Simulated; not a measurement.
The following input was run with an electronic-structure code.

```yaml
crystal:
  lattice:
    - [1.90975172, 1.1025956696, 6.3696280569]
    - [-1.90975172, 1.1025956696, 6.3696280569]
    - [0.0, -2.2051913393, 6.3696280569]
  atoms:
    - { symbol: "Y", position: [0.2408306414, 0.2408306414, 0.2408306414] }
    - { symbol: "Y", position: [0.7591693586, 0.7591693586, 0.7591693586] }
    - { symbol: O, position: [0.1218099445, 0.1218099445, 0.1218099445] }
    - { symbol: O, position: [0.8781900555, 0.8781900555, 0.8781900555] }
    - { symbol: F, position: [0.3700743628, 0.3700743628, 0.3700743628] }
    - { symbol: F, position: [0.6299256372, 0.6299256372, 0.6299256372] }
basis:
  ecutwfc: 420
kpoints:
  mp_grid: { grid: [6, 6, 6] }
  band_path:
    path:
      - [[0.0, 0.0, 0.0], [0.5, 0.5, 0.5], [0.81335712, 0.18664288, 0.5]]
      - [[0.5, -0.18664288, 0.18664288], [0.5, 0.0, 0.0], [0.0, 0.0, 0.0], [0.34332144, -0.34332144, 0.0]]
      - [[0.65667856, 0.0, 0.34332144], [0.5, 0.0, 0.5], [0.0, 0.0, 0.0]]
    npoints: 14
hamiltonian:
  xc: pbe
scf:
  occupations: { method: gaussian, width: 0.02 }
  n_extra_bands: 15
output:
  forces: true
  stress: true
  eigenvalues: true
  populations: true
  dos: { projected: true, de: 0.02, nscf_kmesh: { grid: [9, 9, 9] } }
  bader: true
  write_density: true
  write_potential: true
  elf: true
  volumetric_format: npy
```

Command:
```bash
dft run input.yaml --threads 1 --pin off --max-ram 2560MiB --backend cpu --events-out ev --progress --plain --runs-dir out
```

Level of theory: DFT PBE, scalar-relativistic, plane waves, PAW.

From the run's log, abridged:

```
scf.n_extra_bands = 15 over 24 filled bands (N_el = 48.0): the run solves 39 bands
Pseudopotentials: kind: paw
Pseudopotential: Y, paw, valence charge 11, recommended cutoff 420 eV (normal)
Pseudopotential: O, paw, valence charge 6, recommended cutoff 420 eV (normal)
Pseudopotential: F, paw, valence charge 7, recommended cutoff 420 eV (normal)
Functional definition: PBE
Crystal: 6 atoms, lattice volume = 80.475 Å³
Basis set: ecut = 420 eV, 1563 PW (Γ), FFT grids on a1−a2, a2, −a2+a3, exchange–correlation on 54×96×54 points (8 copies of the dense FFT grid, shifted against one another)
Bands: 39, of which v1, the nominal top of the filled ones, is band 24 counted from 1 (23 counted from 0)
Symmetry: 12 space group operations
Space group: R-3m (ITA 166), of the structure as read, at distance tolerance 4.3e-5 Å
k-points: 32 of 216
Initial density: superposition of atomic densities (neutral atoms: chi_scale 0, normalization atom), corrected by the library's trained network
Initial wavefunctions: pseudopotential atomic-orbital guess
Functional: x = pbe(κ = 0.804, μ = 0.21951497), c = pbe(β = 0.06672455)
SCF iter   1: F=—  HF=-10461.678472 eV  |F-HF|=—  |Δ(HF+E_count)|=         —  Δρ=1.53e-3  dr2=1.73e-3  ethr=1.77e-3  ⟨swp⟩=6.0  Hψ=5209  notcnv=0  defer=67
SCF iter   2: F=—  HF=-10461.676434 eV  |F-HF|=—  |Δ(HF+E_count)|=   2.04e-3  Δρ=9.00e-4  dr2=4.77e-4  ethr=3.60e-6  ⟨swp⟩=2.0  Hψ=2369  notcnv=0  defer=227
SCF iter   3: F=—  HF=-10461.676576 eV  |F-HF|=—  |Δ(HF+E_count)|=   1.42e-4  Δρ=3.97e-4  dr2=1.21e-4  ethr=9.93e-7  ⟨swp⟩=2.0  Hψ=1366  notcnv=0  defer=227
SCF iter   4: F=—  HF=-10461.676639 eV  |F-HF|=—  |Δ(HF+E_count)|=   6.29e-5  Δρ=1.59e-4  dr2=1.74e-5  ethr=2.52e-7  ⟨swp⟩=2.0  Hψ=1624  notcnv=0  defer=227
SCF iter   5: F=—  HF=-10461.676631 eV  |F-HF|=—  |Δ(HF+E_count)|=   7.98e-6  Δρ=7.38e-5  dr2=3.25e-6  ethr=3.62e-8  ⟨swp⟩=2.0  Hψ=1458  notcnv=0  defer=227
SCF iter   6: F=—  HF=-10461.676632 eV  |F-HF|=—  |Δ(HF+E_count)|=   6.72e-7  Δρ=1.85e-5  dr2=2.32e-7  ethr=6.77e-9  ⟨swp⟩=2.0  Hψ=1522  notcnv=0  defer=227
SCF iter   7: F=-10461.676632 eV  HF=-10461.676632 eV  |F-HF|=2.26e-8  |Δ(HF+E_count)|=   1.29e-7  Δρ=6.96e-6  dr2=3.47e-8  ethr=2.08e-10  ⟨swp⟩=13.4  Hψ=8525  notcnv=0
SCF 1 converged in 7 iterations: F = -10461.676632 eV  dr2 = 3.47e-8
SCF converged after 7 iterations
Free energy (F): -10461.676632 eV
Harris-Foulkes:  -10461.676632 eV  (|F-HF|=2.26e-8)
Internal energy: -10461.676632 eV  (E = F + TS)
E sigma→0 (E₀):  -10461.676632 eV
Fermi energy:    10.442537 eV
--- Per-component energies (eV) ---
  E_band       = -219.816068
  E_kinetic    = 1378.363392
  E_local      = -2770.484523  (includes V_loc(G=0)·N_el)
  E_nonlocal   = 341.289084
  E_hartree    = 969.253087
  E_xc         = -658.879616
  E_vxc        = -797.592990  (∫ρ·V_xc dr)
  E_paw        = -6367.857508  (= ΣΔE_a)
  E_vpaw       = -309.901854  (= ΣTr[D̂ρ^β])
  E_aug_tail   = 0.009026  (compensation charges beyond the density's cutoff)
  E_ewald      = -3353.369572
  E_smearing   =  0.000000  (= −TS)
--- Forces (eV/Å), atoms counted from 1 ---
  atom   1  Y      0.00000000     0.00000000    -0.00440277
  atom   2  Y      0.00000000     0.00000000     0.00440277
  atom   3  O      0.00000000     0.00000000    -0.00128153
  atom   4  O      0.00000000     0.00000000     0.00128153
  atom   5  F      0.00000000     0.00000000    -0.00007045
  atom   6  F      0.00000000     0.00000000     0.00007045
--- Stress (GPa, compression-positive) ---
        0.002346       0.000000       0.000000
        0.000000       0.002346       0.000000
        0.000000       0.000000       0.003980
  P = ⅓ Tr σ = 0.0029 GPa (0.029 kbar)
--- Band table (eV; the first three rows and the last of 32) ---
  k-point 0: bands = ["-31.8288", "-31.7733", "-14.5566", "-13.6639", "-11.9844", "-11.7557", "-11.7557", "-11.6721", "-11.6721", "-11.6715", "-7.2797", "-7.1145", "3.5939", "3.7201", "3.7201", "4.5298", "4.5298", "4.6324", "6.2696", "6.4750", "6.4750", "7.0204", "7.0204", "7.8146", "13.4647", "14.1251", "14.1251", "14.7342", "14.7342", "15.5527", "15.6805", "17.6425", "17.6425", "18.2313", "18.2313", "19.0317", "20.0787", "22.7301", "22.7301"]
  k-point 1: bands = ["-31.8174", "-31.7689", "-14.5259", "-13.7853", "-12.2707", "-11.8284", "-11.7787", "-11.6954", "-11.6902", "-11.4491", "-7.1309", "-7.0211", "3.5881", "3.7663", "3.8658", "4.4692", "4.6599", "4.7050", "6.2337", "6.4026", "6.5352", "6.9272", "7.1545", "7.7379", "14.0086", "14.2055", "14.2254", "14.3401", "14.9325", "15.7354", "16.4097", "17.4079", "17.4849", "17.7333", "17.9673", "19.1134", "20.4375", "22.0340", "23.1194"]
  k-point 2: bands = ["-31.7922", "-31.7625", "-14.4591", "-14.0332", "-12.4780", "-12.0898", "-11.8242", "-11.7417", "-11.6410", "-11.3390", "-6.8432", "-6.8117", "3.5880", "3.8086", "3.8520", "4.6012", "4.7686", "5.0321", "5.8550", "6.3157", "6.7462", "7.1961", "7.4557", "7.6508", "13.6863", "14.3452", "14.4413", "15.1205", "15.2612", "16.0642", "16.4293", "16.8225", "17.1096", "17.4248", "17.6953", "19.8132", "21.2397", "21.6071", "22.6491"]
  k-point 31: bands = ["-31.8193", "-31.7829", "-14.5252", "-13.6595", "-12.3368", "-11.7422", "-11.7422", "-11.6860", "-11.6860", "-11.2951", "-7.3004", "-7.1888", "3.8439", "3.8439", "3.8505", "4.4071", "4.4071", "4.7369", "6.0465", "6.5789", "6.5789", "6.8569", "6.8569", "7.4574", "14.1299", "14.1299", "14.1482", "14.8710", "14.8710", "15.3315", "16.7867", "17.3205", "17.8100", "17.8100", "17.9949", "17.9949", "20.6545", "21.3325", "23.9150"]
--- Löwdin populations: 6 sites ---
  site symbol q [e]
     0      Y      9.7721
     1      Y      9.7721
     2      O      6.6862
     3      O      6.6862
     4      F      7.4700
     5      F      7.4700
  spilling = 0.002985 (of n_electrons = 48.000000)
--- Bader charges: 6 sites ---
  site symbol charge [e]  shift [e]
     0      Y      2.2333     0.0001
     1      Y      2.2333     0.0001
     2      O     -1.3951     0.0001
     3      O     -1.3951     0.0001
     4      F     -0.8383     0.0000
     5      F     -0.8383     0.0000
  estimated error of the sums over rays = 3.7e-4 e
```

The run converged.

The run took 58 s on 1 thread of Arm Neoverse V1, with other jobs on the host, peak memory 0.42 GiB.